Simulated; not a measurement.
The system is MnBr2.

```xyz
3
Lattice="1.9373 1.1185 6.6032 -1.9373 1.1185 6.6032 0.0000 -2.2369 6.6032" Properties=species:S:1:pos:R:3 pbc="T T T"
Br    0.0000    0.0000    5.0988
Br    0.0000    0.0000   14.7108
Mn    0.0000    0.0000    0.0000
```

The cell comes from a database or a generator and needn't be the stable form of this composition.

Base run:

* Program: an electronic-structure code
* Functional: r2SCAN
* Potentials or basis: built-in PAW
* Cutoff: 500 eV (not typed: the program's choice for these potentials)
* k mesh: 8 × 8 × 8
* Occupations: fermi-dirac, width 0.05 eV
* Spin: collinear spin, ferromagnetic start
* Starting moments: [0.0, 0.0, 4.0] μB
* Hubbard terms: Mn d U = 4 eV

Its results: band gap on the k mesh 4.09 eV, indirect (least direct gap 4.14 eV); pressure 1.3 GPa; net moment 5.00 μB per cell; site moments Br +0.04; Mn +4.62 μB; largest force 0.219 eV/Å.

After a change of settings the same cell gave: band gap on the k mesh 4.19 eV, indirect (least direct gap 4.24 eV); pressure 2.0 GPa; net moment 5.00 μB per cell; site moments Br +0.03; Mn +4.65 μB; largest force 0.310 eV/Å. Which change was it?
A. hubbard terms from Mn d U = 4 eV to none; hubbard projectors from ortho-atomic (the default) to none
B. hubbard terms from Mn d U = 4 eV to Mn d U = 6 eV
C. hubbard terms from Mn d U = 4 eV to Mn d U = 2 eV

B.

Caveats: the magnetic or orbital state may not be the lowest; the PAW data sets come from PBE, with cores solved anew for the run's functional, which leaves a small shift of forces and pressure.

Wall time of the runs with 3 atoms in the input: r2SCAN+U band structure (7 runs), 32 to 39 s each; r2SCAN band structure, 42 s. They ran on 2 threads of Intel Xeon Platinum 8259CL (Skylake/Cascade Lake). Launch command: `dft run input.yaml --threads 2 --pin off --max-ram 5632MiB --backend cpu --events-out ev --progress --plain --runs-dir out`. The times give a sense of scale, and aren't a controlled comparison. The hosts were shared with other jobs. The program was a development build.
